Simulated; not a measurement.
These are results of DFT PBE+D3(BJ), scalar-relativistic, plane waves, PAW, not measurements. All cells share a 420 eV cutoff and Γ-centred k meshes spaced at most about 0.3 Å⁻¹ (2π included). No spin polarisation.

All energies are static (0 K, no zero-point motion).

Two forms of HfF4 were relaxed alike.

1.

```yaml
crystal:
  lattice:
    - [3.56379, 0.00000, 0.00000]
    - [0.00000, 3.56379, 0.00000]
    - [0.00000, 0.00000, 5.37325]
  atoms:
    - { symbol: Hf, position: [0.50000, 0.50000, 0.00000] }
    - { symbol: F, position: [0.50000, 0.00000, 0.21723] }
    - { symbol: F, position: [0.00000, 0.50000, 0.78277] }
    - { symbol: F, position: [0.50000, 0.00000, 0.78277] }
    - { symbol: F, position: [0.00000, 0.50000, 0.21723] }
```

2.

```yaml
crystal:
  lattice:
    - [5.92238, -4.98710, 0.00000]
    - [5.92238, 4.98710, 0.00000]
    - [-4.54851, 0.00000, 6.26184]
  atoms:
    - { symbol: Hf, position: [0.78618, 0.21382, 0.25000] }
    - { symbol: Hf, position: [0.21382, 0.78618, 0.75000] }
    - { symbol: Hf, position: [0.63397, 0.77650, 0.33307] }
    - { symbol: Hf, position: [0.22350, 0.36603, 0.16693] }
    - { symbol: Hf, position: [0.36603, 0.22350, 0.66693] }
    - { symbol: Hf, position: [0.77650, 0.63397, 0.83307] }
    - { symbol: F, position: [0.74184, 0.68231, 0.10677] }
    - { symbol: F, position: [0.31769, 0.25816, 0.39323] }
    - { symbol: F, position: [0.25816, 0.31769, 0.89323] }
    - { symbol: F, position: [0.68231, 0.74184, 0.60677] }
    - { symbol: F, position: [0.59837, 0.18389, 0.92378] }
    - { symbol: F, position: [0.81611, 0.40164, 0.57622] }
    - { symbol: F, position: [0.60611, 0.39389, 0.75000] }
    - { symbol: F, position: [0.39389, 0.60611, 0.25000] }
    - { symbol: F, position: [0.49761, 0.74042, 0.78385] }
    - { symbol: F, position: [0.25958, 0.50239, 0.71615] }
    - { symbol: F, position: [0.50239, 0.25958, 0.21615] }
    - { symbol: F, position: [0.74042, 0.49761, 0.28385] }
    - { symbol: F, position: [0.27579, 0.96976, 0.64885] }
    - { symbol: F, position: [0.03024, 0.72421, 0.85115] }
    - { symbol: F, position: [0.72421, 0.03024, 0.35115] }
    - { symbol: F, position: [0.96976, 0.27579, 0.14885] }
    - { symbol: F, position: [0.50000, 0.00000, 0.50000] }
    - { symbol: F, position: [0.00000, 0.50000, 0.00000] }
    - { symbol: F, position: [0.93721, 0.82840, 0.54465] }
    - { symbol: F, position: [0.17160, 0.06279, 0.95535] }
    - { symbol: F, position: [0.06279, 0.17160, 0.45535] }
    - { symbol: F, position: [0.82840, 0.93721, 0.04465] }
    - { symbol: F, position: [0.18389, 0.59837, 0.42378] }
    - { symbol: F, position: [0.40164, 0.81611, 0.07622] }
```

Problem. Which form is favoured at zero pressure, and by what margin per atom?

Solution. Cell 2 is lower, by 143 meV/atom. Cell 1 has space group P4/mmm (No. 123), 13.6 Å³/atom and a gap of 5.67 eV on its mesh; cell 2 has space group C2/c (No. 15), 12.3 Å³/atom and a gap of 5.49 eV. In cell 1, Hf has 8 F at 2.13 Å; F is surrounded by 2 Hf at 2.13 Å, 1 F at 2.33 Å and 4 F at 2.52 Å. In cell 2, Hf on a site of symmetry 2 is surrounded by 8 F at 2.08–2.20 Å; Hf on a site of symmetry 1 has 8 F at 2.06–2.15 Å; around F on a site of symmetry 1 lie 2 Hf at 2.06–2.11 Å, 7 F at 2.39–2.61 Å and 1 F at 2.75 Å; 6 more sites not described. Origin: cell 1, invented; cell 2, reached from a Materials Project cell.

These runs have no spin–orbit coupling, which can matter for Hf. Kohn–Sham gaps at this level usually fall short of measured ones. Cells relaxed within their symmetry can be saddle points.
